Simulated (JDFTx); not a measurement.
**TlBr under changes of volume**

One of the cells (31.522 Å³/atom); the others are scaled copies at fixed shape and fractional positions:

```
Tl Br
1.0
     3.98000    0.00000    0.00000
     0.00000    3.98000    0.00000
     0.00000    0.00000    3.98000
Tl Br
1 1
Direct
  0.00000 0.00000 0.00000
  0.50000 0.50000 0.50000
```

| Property | Result |
| --- | --- |
| Program | JDFTx 1.7.0 (patched build) |
| Functional | PBEsol |
| Potentials or basis | PseudoDojo-SR-PBEsol-0.4.1-standard with smoothed tails |
| Cutoff | 844 eV |
| Density cutoff | 6748 eV |
| k mesh | 7 × 7 × 7 |
| Occupations | fermi-dirac, width 0.05 eV |
| Spin | no spin polarisation |

```csv
volume (Å³/atom),energy over the lowest point (meV/atom),pressure (GPa),gap on the mesh (eV)
29.631,0.07,0.3,2.11
30.262,0.00,-0.3,2.14
30.892,?,?,?
31.522,5.93,-1.2,2.19
32.153,11.44,-1.6,2.22
32.783,18.36,-1.9,2.25
33.414,26.52,-2.2,2.27
```

Question: What does the run at 30.892 Å³/atom give?

Answer: Energy over the lowest point 2.04 meV/atom; pressure -0.8 GPa; gap on the mesh 2.17 eV.

Worked out: A Birch-Murnaghan fit of order 3 (a polynomial in V^(-2/3)) to the other rows has its minimum at 29.96 Å³/atom with B0 = V·E''(V) = 27 GPa and B' = 5.3. It gives 2.04 meV/atom at 30.892 Å³/atom, against the run's 2.04, and -dE/dV = -0.8 GPa, against -0.8. A straight line through the other rows of the gap, of slope 1.34 eV per unit of ln V (its deformation potential), gives 2.17 eV, against the run's 2.17.

Energies are extrapolated to zero smearing.

Caveats: spin-orbit coupling is left out, which as a rule narrows the gap of such compounds by several tenths of an eV; an odd mesh through Γ misses points on the zone boundary, where band edges often lie.

Cost: 7 timed runs behind this (PBEsol equation of state; inputs of 2 atoms) took 40 to 44 s of wall time each (median 41 s), on one thread of Arm Neoverse V1. Launch command: `jdftx -c 1 -i TlBr.in -o TlBr.out`. The hosts were shared with other jobs.
